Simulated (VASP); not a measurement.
Here is a VASP 6.6.1 calculation.

The input INCAR:

```
SYSTEM = CuAu3
PREC = Accurate ; ENCUT = 520
EDIFF = 1E-6 ; ISMEAR = 0
SIGMA = 0.1 ; LREAL = .FALSE.
LASPH = .TRUE. ; NELM = 80
ALGO = Fast ; ISIF = 2
LWAVE = .FALSE. ; LCHARG = .FALSE.
GGA = PE ; NBANDS = 30
```

KPOINTS

```
regular mesh
0
G
  10 10 10
  0 0 0
```

File POSCAR:

```
CuAu3
1.0
    3.8615154000      0.0359792000     -0.0776896000
    0.0359792000      3.7457372000      0.0055720000
   -0.0776896000      0.0055720000      3.8687590000
Cu Au
1 3
Direct
    0.0000000000      0.0000000000      0.0000000000
    0.0000000000      0.5000000000      0.5000000000
    0.5000000000      0.0000000000      0.5000000000
    0.5000000000      0.5000000000      0.0000000000
```

Potentials or basis: VASP PAW PBE potentials, release 64 (Cu, Au).

Run with:

```console
$ cat potpaw_PBE.64/Cu/POTCAR potpaw_PBE.64/Au/POTCAR > POTCAR
$ mpirun -np 1 vasp_std > vasp.out
```

Task: Estimate the pressure.

Result: 38.9 GPa.

Task: Predict the band gap on the k mesh.

Result: None (metal or under the smearing width).

Stress tensor (GPa, compression positive):
```
38.65 -2.26  3.54
-2.26 40.04 -0.12
 3.54 -0.12 38.03
```

Caveat: so large a pressure means that the cell lies far from this level's equilibrium, or that cutoff or potentials fall short. Spin-orbit coupling is left out, which matters for the levels of Au.

The PBE single point behind this (4 atoms in its input) needed 8.3 min (wall time) on one MPI rank of AMD EPYC 9R45 (Zen 5). The host was shared with other jobs.
